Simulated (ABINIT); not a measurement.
HgS:

```xyz
2
Lattice="0.0000 2.9259 2.9259 2.9259 0.0000 2.9259 2.9259 2.9259 0.0000" Properties=species:S:1:pos:R:3 pbc="T T T"
Hg    0.0000    0.0000    0.0000
S     4.3888    4.3888    4.3888
```

Measurements of this composition are mostly on another form, of space group No. 152.

Base run:

* Program: ABINIT 10.8.3 (patched build)
* Functional: BLYP
* Potentials or basis: PseudoDojo NC SR PBE v0.4.1 standard
* Cutoff: 898 eV
* k mesh: 8 × 8 × 8
* Occupations: fermi-dirac, width 0.05 eV
* Spin: no spin polarisation

Its results: band gap on the k mesh none (metal or under the smearing width); pressure 8.5 GPa.

After a change of settings the same cell gave: band gap on the k mesh none (metal or under the smearing width); pressure 5.7 GPa. Which change was it?
A. functional from BLYP to PBEsol; potentials or basis from PseudoDojo NC SR PBE v0.4.1 standard to PseudoDojo NC SR PBEsol v0.4.1 standard
B. functional from BLYP to revPBE
C. functional from BLYP to BP86; potentials or basis from PseudoDojo NC SR PBE v0.4.1 standard to JTH PAW PBE v2.0; cutoff from 898 eV to 544 eV; valence electrons from 26 to 18
D. functional from BLYP to SOGGA; potentials or basis from PseudoDojo NC SR PBE v0.4.1 standard to JTH PAW PBE v2.0; cutoff from 898 eV to 544 eV; valence electrons from 26 to 18

B.

Caveats: the potentials were made for another functional, which shifts forces and pressure; spin-orbit coupling is left out, which moves the levels of the heavy elements.

Cost: 9 timed runs behind this (inputs of 2 atoms) took 1.7 to 4.6 min of wall time each (median 2.8 min), on one thread of Arm Neoverse V1. Among them: PBE band structure, 1.7 min; SOGGA band structure, 1.8 min; RPBE band structure, 1.9 min; BLYP band structure, 3.6 min; revPBE band structure, 4.6 min; PBEsol band structure, 4.6 min. Launch command: `abinit run.abi > log 2>&1`. Each time covers all that its run computed. The hosts were shared with other jobs.
